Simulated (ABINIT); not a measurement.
MnSe:

```xyz
2
Lattice="0.0000 2.7343 2.7343 2.7343 0.0000 2.7343 2.7343 2.7343 0.0000" Properties=species:S:1:pos:R:3 pbc="T T T"
Se    2.7343    2.7343    2.7343
Mn    0.0000    0.0000    0.0000
```

The cell is a database's computed one.

Base run:

```yaml
Program: ABINIT 10.8.3 (patched build)
Functional: PBE
Potentials_or_basis: JTH PAW PBE v2.0
Cutoff: 707 eV
k_mesh: 8 × 8 × 8
Occupations: fermi-dirac, width 0.05 eV
Spin: collinear spin, ferromagnetic start
Starting_moments: "[0.0, 4.0] μB"
```

Its results: band gap on the k mesh none (metal or under the smearing width); pressure -2.4 GPa; net moment 4.71 μB per cell; site moments Se +0.09; Mn +4.13 μB.

**Question.** The run is repeated on the same cell with these changes: functional from PBE to WC. What comes out?

**Answer.** Band gap on the k mesh none (metal or under the smearing width); pressure -5.7 GPa; net moment 4.69 μB per cell; site moments Se +0.09; Mn +4.12 μB.

WC binds more tightly than PBE, so the same cell stands under less pressure.

Caveats: a cell with one magnetic atom can't hold antiferromagnetic order, which such compounds often take; semilocal functionals often make such compounds metallic where correlation or magnetic order opens a gap, which also shifts bond lengths; the PAW data sets were made with another functional, which shifts forces and pressure a little (some runs).

Wall times with 2 atoms in the input: WC band structure, 3.7 min; PBE band structure, 3.7 min. They ran on one thread of Arm Neoverse V1. Launch command: `abinit run.abi > log 2>&1`. Each time covers all that its run computed. The hosts were shared with other jobs.
